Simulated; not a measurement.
## A sublattice moved along a line in CSO

Theory: DFT PBEsol, scalar-relativistic, plane waves, PAW. The runs took a 420 eV cutoff, a Γ-centred 6×6×6 mesh and Gaussian smearing (0.05 eV). No spin polarisation. Energies are free energies at this smearing, counted from the undisturbed cell; pressure is positive in compression.

Zero of the scan (as given, not relaxed at this level; it stands at -0.6 GPa, and it needn't be the usual structure):

```
C S O
1.0
     3.29399    1.90179    2.02352
    -3.29399    1.90179    2.02352
     0.00000   -3.80357    2.02352
C S O
1 1 1
Direct
  0.79770 0.79770 0.79770
  0.54100 0.54100 0.54100
  0.99149 0.99149 0.99149
```

The cell holds molecules and no dispersion correction was added, so their binding is poorly described.

Every O atom is moved by x along the Cartesian unit vector (0.000, 0.000, -1.000); the cell and all other atoms stay fixed.

| x (Å) | ΔE (meV/cell) | force along x on the moved atoms (eV/Å) | pressure (GPa) | gap on the mesh (eV) |
| --- | --- | --- | --- | --- |
| -0.1000 | 439.2 | 7.12 | -7.0 | 4.60 |
| -0.0750 | ? | ? | -5.7 | 4.68 |
| -0.0500 | 142.4 | ? | -4.2 | ? |
| -0.0250 | 48.2 | ? | ? | 4.83 |
| 0.0000 | 0.0 | 0.89 | -0.6 | 4.91 |
| 0.0250 | 6.7 | -1.50 | 1.5 | 4.98 |
| 0.0500 | 78.5 | -4.33 | 3.9 | 5.06 |
| 0.0750 | 227.4 | -7.68 | 6.6 | 5.13 |
| 0.0875 | 335.0 | -9.57 | 8.1 | 5.17 |
| 0.1000 | 467.4 | -11.63 | 9.7 | 5.21 |

Task: Give the withheld values.

Result: ΔE (meV/cell) at x (Å) = -0.0750: 275.0; force along x on the moved atoms (eV/Å) at x (Å) = -0.0750: 5.98; force along x on the moved atoms (eV/Å) at x (Å) = -0.0500: 4.58; gap on the mesh (eV) at x (Å) = -0.0500: 4.76; force along x on the moved atoms (eV/Å) at x (Å) = -0.0250: 2.90; pressure (GPa) at x (Å) = -0.0250: -2.5.

Time and hardware: 10 of the runs behind this (PBEsol single point; inputs of 3 atoms) took 3.3 to 3.6 s of wall time each (median 3.4 s), on one thread (processor not recorded). The program was a development build.
